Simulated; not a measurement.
The system is BiO.

```
Bi O
1.0
     1.99990    1.15464    3.12233
    -1.99990    1.15464    3.12233
     0.00000   -2.30928    3.12233
Bi O
1 1
Direct
  0.00727 0.00727 0.00727
  0.26773 0.26773 0.26773
```

The cell comes from a database or a generator and needn't be the stable form of this composition.

Base run:

- Program: an electronic-structure code
- Functional: r2SCAN
- Potentials or basis: all-electron LAPW, scalar-relativistic
- Cutoff: 295 eV (chosen from the basis error)
- Basis error allowed: 0.001 eV/atom
- k mesh: 8 × 8 × 8
- Occupations: fermi-dirac, width 0.05 eV
- Spin: no spin polarisation

Its results: band gap on the k mesh none (metal or under the smearing width); pressure -2.0 GPa; largest force 0.023 eV/Å.

Problem. The run is repeated on the same cell with these changes: functional from r2SCAN to PBE. What comes out?

Solution. Band gap on the k mesh none (metal or under the smearing width); pressure 0.4 GPa; largest force 0.014 eV/Å.

Caveats: spin-orbit coupling is left out, which moves the levels of the heavy elements; an odd number of electrons without spin polarisation forces a metal; a magnetic or distorted state may lie lower.

Wall time of the runs with 2 atoms in the input: PBE band structure, 46 s; r2SCAN band structure, 52 s. They ran on one thread of Arm Neoverse V2. The times give a sense of scale, and aren't a controlled comparison. The hosts were shared with other jobs. The program was a development build.
